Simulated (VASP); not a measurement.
# SmP under changes of volume

One of the cells (24.366 Å³/atom); the others are scaled copies at fixed shape and fractional positions:

```
Sm P
1.0
     0.00000    2.89907    2.89907
     2.89907    0.00000    2.89907
     2.89907    2.89907    0.00000
Sm P
1 1
Direct
  0.00000 0.00000 0.00000
  0.50000 0.50000 0.50000
```

* Program: VASP 6.6.1
* Functional: PBE
* Potentials or basis: VASP PAW PBE potentials, release 64 (Sm, P)
* Cutoff: 520 eV
* k mesh: 8 × 8 × 8
* Occupations: fermi-dirac, width 0.05 eV
* Spin: collinear spin, ferromagnetic start
* Starting moments: [5.0, 0.0] μB

```csv
volume (Å³/atom),energy over the lowest point (meV/atom),pressure (GPa),moment (μB per cell)
22.455,1515.47,5.7,0.12
22.932,1501.30,4.0,0.12
23.410,21.38,4.6,5.13
24.366,?,?,?
24.843,0.00,0.5,5.13
25.321,16.28,-0.5,5.12
```

What does the run at 24.366 Å³/atom give?

Energy over the lowest point 3.14 meV/atom; pressure 1.7 GPa; moment 5.13 μB per cell.

The energies don't lie on one smooth curve, so no fit is given. The run at 22.932 Å³/atom lies farthest off, from a change of basis, grid or state.

Energies are extrapolated to zero smearing.

Caveats: the magnetic or orbital state may not be the lowest; without U or exact exchange the f levels are misplaced, which can close gaps and shift moments and volumes; the moment fell far below its start of 5 μB, so a state of higher moment may lie lower in energy (some runs).

Timing: 6 timed runs behind this (PBE equation of state; inputs of 2 atoms) took 3.7 to 7 min of wall time each (median 4.1 min), on one MPI rank of Intel Xeon Platinum 8488C (Sapphire Rapids). Launch command: `mpirun -np 1 vasp_std > vasp.out`. The hosts were shared with other jobs.
